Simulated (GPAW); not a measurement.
Runs of GPAW 26.7.0 on SnTe. The structure is cubic, space group Fm-3m (No. 225). The conventional cell has a = 6.302 Å, b = 6.302 Å, c = 6.302 Å, α = 90.00°, β = 90.00°, γ = 90.00°. Te (site symmetry m-3m) is surrounded by 6 Sn at 3.15 Å. Sn (site symmetry m-3m) has 6 Te at 3.15 Å as nearest neighbours. 

```csv
task,level,potentials or basis,cell,k mesh,cutoff (eV),smearing,response ecut,response k mesh,response bands,kernels,coarser k mesh,gap on the mesh (eV),pressure (GPa),relaxed volume (Å³/atom)
dielectric tensor,PBEsol,"PAW data sets generated in the run's folder for this functional, pw",as given,6 × 6 × 6,400,fermi-dirac 0.001 eV,80 eV,18 × 18 × 18,30,["RPA"],18 × 18 × 18,(b),-,-
relaxation of cell and atoms,PBEsol+D3(BJ),"PAW data sets generated in the run's folder for this functional, pw",relaxed,7 × 7 × 7,600,fermi-dirac 0.05 eV,-,-,-,-,-,-,0.0,29.55
band structure,LDA,"the program's PAW data sets (release 1.2.1) made for this functional, pw",as given,7 × 7 × 7,600,fermi-dirac 0.05 eV,-,-,-,-,-,-,-1.8,-
relaxation of cell and atoms,BLYP+D3(BJ),"PAW data sets generated in the run's folder for this functional, pw",relaxed,7 × 7 × 7,600,fermi-dirac 0.05 eV,-,-,-,-,-,-,0.0,31.77
single point,TB-mBJ,"GPAW PAW data sets for LDA (gpaw-data 1.2.1), pw",as given,6 × 6 × 6,600,fermi-dirac 0.05 eV,-,-,-,-,-,(a),-,-
```

Alike in all rows: no spin polarisation.

Question: Fill in the values left out.

Answer: (a) 0.10; (b) 0.15.

Caveats: spin-orbit coupling is left out, which moves the levels of the heavy elements (some runs); the real-space grid changes only in steps as the cell moves (some runs); the long-wavelength limit can be off by a per cent or two (some runs); the gap is small at this level, which inflates the dielectric constant (some runs); a model potential gives levels but no total energy (some runs); the PAW data sets were made with another functional, which shifts forces and pressure a little (some runs).

A k mesh can miss the band edges, and the runs leave out spin-orbit coupling on Sn, Te.

Not every run made on this cell is shown here.

Cost: 5 timed runs behind this (inputs of 2 atoms) needed 51 s to 2.5 min of wall time each (median 61 s), on one thread of Arm Neoverse V1 or Intel Xeon 6975P-C (Granite Rapids). Among them: BLYP+D3(BJ) cell relaxation, 51 s; TB-mBJ single point, 54 s; PBEsol+D3(BJ) cell relaxation, 61 s; LDA band structure, 98 s. This isn't a like-for-like benchmark. The hosts were shared, so the times are rough.
